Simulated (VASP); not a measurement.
# Mg₂Ge: on-the-fly training of a machine-learned force field

Mg₂Ge, Fm-3m (no. 225), 36 atoms in the cell. PBE, machine-learned force field (on-the-fly training); PAW potentials Ge, Mg (PBE set).

Atoms in the training cell: 36; Temperature the field is meant for (K): 900; Ensemble of the training: NVT, Langevin, temperature ramp.

## Input

INCAR:
```
  ALGO = Normal
  EDIFF = 1E-6
  ENCUT = 260
  GGA = PE
  IBRION = 0
  ISIF = 2
  ISMEAR = 0
  ISYM = 0
  KPAR = 2
  LANGEVIN_GAMMA = 10 10
  LASPH = True
  LCHARG = False
  LREAL = Auto
  LWAVE = False
  MDALGO = 3
  ML_LMLFF = True
  ML_MB = 1200
  ML_MCONF = 600
  ML_MODE = train
  NCORE = 2
  NELM = 80
  NELMIN = 4
  NSW = 3000
  NWRITE = 0
  POTIM = 2
  PREC = Normal
  RANDOM_SEED = 286437 0 0
  SIGMA = 0.05
  TEBEG = 450
  TEEND = 1170
```

KPOINTS:
```
k-points
0
Monkhorst-Pack
  2 2 1
```

POSCAR:
```
Mg2Ge
1.0
    0.000000000000      6.378000000000      6.378000000000
    6.378000000000      0.000000000000      6.378000000000
    9.567000000000      9.567000000000      0.000000000000
Ge Mg
12 24
Direct
   -0.003625537124      0.001289115467     -0.005888770144
    0.003881974100     -0.002849928952      0.337870132834
    0.002429975240      0.004613729095      0.660124887313
   -0.012207633731      0.500605294464      0.009849107817
    0.012987613993      0.488920969643      0.334709537261
    0.002282279756      0.486774860663      0.664620241295
    0.497309355123     -0.004019734913     -0.001266793809
    0.494327865944      0.000127155147      0.336719108642
    0.494248326007     -0.009704801749      0.675705602119
    0.495779997862      0.502591072459     -0.003337479641
    0.505984117591      0.493659478449      0.329473682589
    0.494638856610      0.501634047148      0.663668629931
    0.374816114242      0.377298521058      0.241623319597
    0.389093291133      0.367647890954      0.581277386318
    0.380494962062      0.359140817547      0.914710030778
    0.365696824949      0.865597344494      0.256475757294
    0.379419722597      0.879630141296      0.578782649427
    0.378859435291      0.860802156779      0.918722382764
    0.879419327437      0.384209377068      0.241782705080
    0.886784740273      0.369253983895      0.590727592389
    0.872126428065      0.372166972350      0.923854773147
    0.879815929206      0.866453583821      0.255258423287
    0.876877674041      0.878853431254      0.581948446433
    0.877139831994      0.875140331964      0.914284565542
    0.124660334706      0.133766598909      0.078135049666
    0.119425559100      0.118509607459      0.412850094225
    0.114188066668      0.126677066177      0.754946379080
    0.127362708697      0.612714048945      0.084399342726
    0.128242537843      0.610499628411      0.418355668204
    0.124390128144      0.621420451659      0.750364175841
    0.629120288373      0.116017113767      0.088982670679
    0.621320768282      0.126752927702      0.407600229738
    0.625720147346      0.119912546994      0.751182434895
    0.621413748555      0.623696695731      0.081200393700
    0.622929738567      0.628015151864      0.415661436616
    0.610897653365      0.624275537177      0.762406381926
```

Commands:
```
cat potpaw_PBE.64/Ge/POTCAR potpaw_PBE.64/Mg/POTCAR > POTCAR
# POSCAR: the crystal's sites, moved at random by about 0.06 A along each axis
mpirun -np 4 vasp_std > vasp.out
cp ML_ABN ../ML_AB.train
```

## Result

- MD steps with a DFT calculation: 162
- MD steps: 3000
- Force error on the training data while learning (meV/Å): 41.8
- Energy error on the training data while learning (meV/atom): 1.185
- Last threshold of the force error (eV/Å): 0.0589

Errors on the training data as learning went on:

| MD step | Energy (meV/atom) | Forces (meV/Å) | Stress (kbar) |
|---|---|---|---|
| 1 | 1.795 | 24.5 | 8.36 |
| 4 | 0.051 | 156.0 | 0.18 |
| 8 | 0.713 | 112.1 | 0.21 |
| 11 | 0.824 | 95.5 | 0.28 |
| 46 | 0.703 | 55.7 | 0.96 |
| 247 | 0.791 | 49.2 | 2.06 |
| 458 | 0.904 | 49.6 | 2.57 |
| 646 | 0.899 | 48.4 | 2.46 |
| 975 | 0.992 | 48.4 | 2.52 |
| 1246 | 0.965 | 42.1 | 2.83 |
| 1626 | 0.956 | 40.6 | 2.97 |
| 2159 | 0.906 | 40.5 | 2.97 |
| 2662 | 1.110 | 41.6 | 3.00 |
| 3000 | 1.185 | 41.8 | 3.03 |

DFT calculations in each fifth of the run: 58, 35, 26, 20, 23.

ML_LOGFILE:
```
ML_LOGFILE 0.2.5

* MEMORY INFORMATION ********************

Estimated memory consumption for ML force field generation (MB):

Persistent allocations for force field  :    475.0
|
|-- CMAT for basis  :     56.3
|-- SINV for basis  :     14.2
|-- FMAT for basis  :    371.0
|-- DESC for basis  :      6.1
|-- DESC product matrix  :      7.2

Persistent allocations for ab initio data     :      1.9
|
|-- Ab initio data  :      1.8
|-- Ab initio data (new)  :      0.1

Temporary allocations for sparsification  :    189.2
|
|-- SVD matrices  :    189.1

Other temporary allocations  :     46.3
|
|-- Descriptors  :      7.2
|-- Regression  :     32.7
|-- Prediction  :      6.3

Total memory consumption  :    726.3

********************

* MACHINE LEARNING SETTINGS ********************

General settings
------------------------------------------------------------
Machine learning operation mode in strings (supertag)  :         train (I) ML_MODE
Machine learning operation mode  :             0     ML_ISTART
Machine learning force field type  :        kernel     ML_TYPE
Controls the verbosity of the output at each MD step when machine learning is used  :             1     ML_OUTPUT_MODE
[... 436 lines left out ...]

Program part                                         system clock (sec)       cpu time (sec)
---------------------------------------------------|--------------------|-------------------
Setup (file I/O, parameters,...)                   |              0.350 |              0.324
Descriptor and design matrix                       |             49.309 |             40.397
Sparsification of configurations                   |              6.148 |              5.007
Regression                                         |              9.069 |              7.506
Prediction                                         |            193.598 |            160.277
---------------------------------------------------|--------------------|-------------------
TOTAL                                              |            258.475 |            213.511

********************
```

Limits: These errors are on the data that the field was fitted to, not on fresh structures.

VASP 6.6.1 took 2350 s on 4 cores (AMD EPYC 9R45 (Zen 5)), a shared host.
